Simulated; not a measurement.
A run of the program is set up as follows.

The input input.yaml:

```yaml
crystal:
  lattice:
    - [2.270353, -5.309113, 0.0]
    - [2.270353, 5.309113, 0.0]
    - [0.0, 0.0, 3.881976]
  atoms:
    - { symbol: Yb, position: [0.86174, 0.13826, 0.75], spin: 1.0 }
    - { symbol: Yb, position: [0.13826, 0.86174, 0.25], spin: 1.0 }
    - { symbol: Si, position: [0.569349, 0.430651, 0.75] }
    - { symbol: Si, position: [0.430651, 0.569349, 0.25] }
hamiltonian:
  xc: pbe
  pseudopotentials: { kind: paw }
magnetization:
  spin_polarized: true
kpoints:
  mp_grid: { grid: [7, 7, 7] }
scf:
  occupations: { method: fermi_dirac, width: 0.05 }
output:
  forces: true
  stress: true
  eigenvalues: true
```

Potentials or basis: built-in PAW.

Command:

```bash
$ dft run input.yaml --threads 2 --pin off --max-ram 5120MiB --backend cpu --events-out ev --progress --plain --runs-dir out
```

**Question.** Predict the band gap on the k mesh.

**Answer.** None (metal or under the smearing width).

**Question.** Predict the net moment.

**Answer.** 0.00 μB per cell.

**Question.** What does it give for the largest force?

**Answer.** 0.353 eV/Å.

Forces on the atoms (eV/Å):
```
Yb   0.000  0.089  0.000
Yb   0.000 -0.089  0.000
Si   0.000 -0.353  0.000
Si   0.000  0.353  0.000
```

Caveat: spin-orbit coupling is left out, which moves the levels of the heavy elements; without U or exact exchange the f levels are misplaced, which can close gaps and shift moments and volumes; the starting moments weren't kept. The state reached can hang on the start; a lower one may exist.

Cost: the PBE single point behind this (4 atoms in its input) took 17 s (wall time) on 2 threads of AMD EPYC 7B13 (Zen 3), with a peak memory of 0.64 GiB. The host was shared, so the time is rough. The program was a development build.
